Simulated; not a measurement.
Runs of the program on TiAs. Symmetry: P6_3/mmc, No. 194, hexagonal system. Conventional cell: a = 3.650 Å, b = 3.650 Å, c = 12.300 Å, α = 90.00°, β = 90.00°, γ = 120.00°. Around As (site symmetry -6m2) lie 6 Ti at 2.61 Å. As (site symmetry -3m) has 6 Ti at 2.61 Å as nearest neighbours. Ti (site symmetry 3m) has 6 As at 2.61 Å as nearest neighbours.

```tsv
task	level	cell	cutoff (eV)	points for each segment of the path	gap on the mesh (eV)	pressure (GPa)	relaxed volume (Å³/atom)	largest force (eV/Å)
relaxation of cell and atoms	LDA	relaxed	420	-	none	0.0	(a)	0.01
band structure	r2SCAN	as given	500	10	none	-2.6	-	0.84
band structure	LDA	as given	420	10	none	(b)	-	0.86
relaxation of cell and atoms	r2SCAN	relaxed	500	-	none	0.0	17.27	-
```

Alike in all rows: potentials or basis built-in PAW; no spin polarisation; k mesh 8 × 8 × 3; smearing fermi-dirac 0.05 eV.

Question: Fill in the values left out.

Answer: (a) 16.32; (b) -9.1.

Caveats: the PAW data sets come from PBE, with cores solved anew for the run's functional, which leaves a small shift of forces and pressure; the plane-wave basis is chosen anew once the cell has moved, so the energies of steps on either side of that aren't comparable (some runs).

A k mesh can miss the band edges, and the runs leave out spin-orbit coupling on As.

A gap of «none» marks a metal or a gap under the smearing width.

Wall times with 8 atoms in the input: LDA band structure, 20 s; LDA cell relaxation, 36 s; r2SCAN band structure, 37 s; r2SCAN cell relaxation, 76 s. They ran on 4 threads of Intel Xeon at 2.5 GHz (Skylake/Cascade Lake). This isn't a like-for-like benchmark. The hosts were shared, and the program was a development build.
